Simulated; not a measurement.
BiClO:

```
Bi Cl O
1.0
     3.88551    0.00000    0.00000
     0.00000    3.88551    0.00000
     0.00000    0.00000    7.34890
Bi Cl O
2 2 2
Cartesian
  0.0000 1.9428 4.9308
  1.9428 0.0000 2.4181
  1.9428 0.0000 6.2671
  0.0000 1.9428 1.0818
  1.9428 1.9428 3.6745
  0.0000 0.0000 3.6745
```

* Program: an electronic-structure code
* Task: relaxation of cell and atoms
* Functional: PBEsol
* Dispersion: D3(BJ)
* Potentials or basis: built-in PAW
* Cutoff: 420 eV (not typed: the program's choice for these potentials)
* k mesh: 7 × 7 × 4
* Occupations: fermi-dirac, width 0.05 eV
* Spin: no spin polarisation

At the start: volume 18.49 Å³/atom.

Where does the relaxation end?

It ends after 8 steps and the volume is 17.68 Å³/atom (-4.4 %); space group P4/nmm (No. 129, to 0.05 Å).

Step by step:
| step | energy change (eV) | largest force (eV/Å) | volume (Å³) |
| --- | --- | --- | --- |
| 1 | 0.0000 | 0.1075 | 110.95 |
| 2 | -0.0254 | 0.2919 | 104.95 |
| 3 | -0.0441 | 0.0887 | 106.73 |
| 4 | -0.0462 | 0.0171 | 106.66 |
| 5 | -0.0475 | 0.0067 | 106.26 |
| 6 | -0.0414 | 0.0065 | 106.26 |
| 7 | -0.0417 | 0.0039 | 106.11 |
| 8 | -0.0415 | 0.0038 | 106.11 |

Final structure:
```yaml
crystal:
  lattice:
    - [3.86002, 0.00000, 0.00000]
    - [0.00000, 3.86002, 0.00000]
    - [0.00000, 0.00000, 7.12132]
  atoms:
    - { symbol: Bi, position: [0.00000, 0.50000, 0.67686] }
    - { symbol: Bi, position: [0.50000, 0.00000, 0.32314] }
    - { symbol: Cl, position: [0.50000, 0.00000, 0.85769] }
    - { symbol: Cl, position: [0.00000, 0.50000, 0.14231] }
    - { symbol: O, position: [0.50000, 0.50000, 0.50000] }
    - { symbol: O, position: [0.00000, 0.00000, 0.50000] }
```

The cell as given is a measured one (18.49 Å³/atom); PBEsol+D3(BJ) puts the equilibrium volume -4.4 % from it, thermal expansion not counted.

Caveat: the plane-wave basis is chosen anew once the cell has moved, so the energies of steps on either side of that aren't comparable; the PAW data sets come from PBE, with cores solved anew for the run's functional, which leaves a small shift of forces and pressure.

Time and hardware: the PBEsol+D3(BJ) cell relaxation behind this (6 atoms in its input) needed 29 s on 2 threads of Arm Neoverse V1, with a peak memory of 0.44 GiB. Launch command: `dft run input.yaml --threads 2 --pin off --max-ram 5632MiB --backend cpu --events-out ev --progress --plain --runs-dir out`. The host was shared, and the program was a development build.
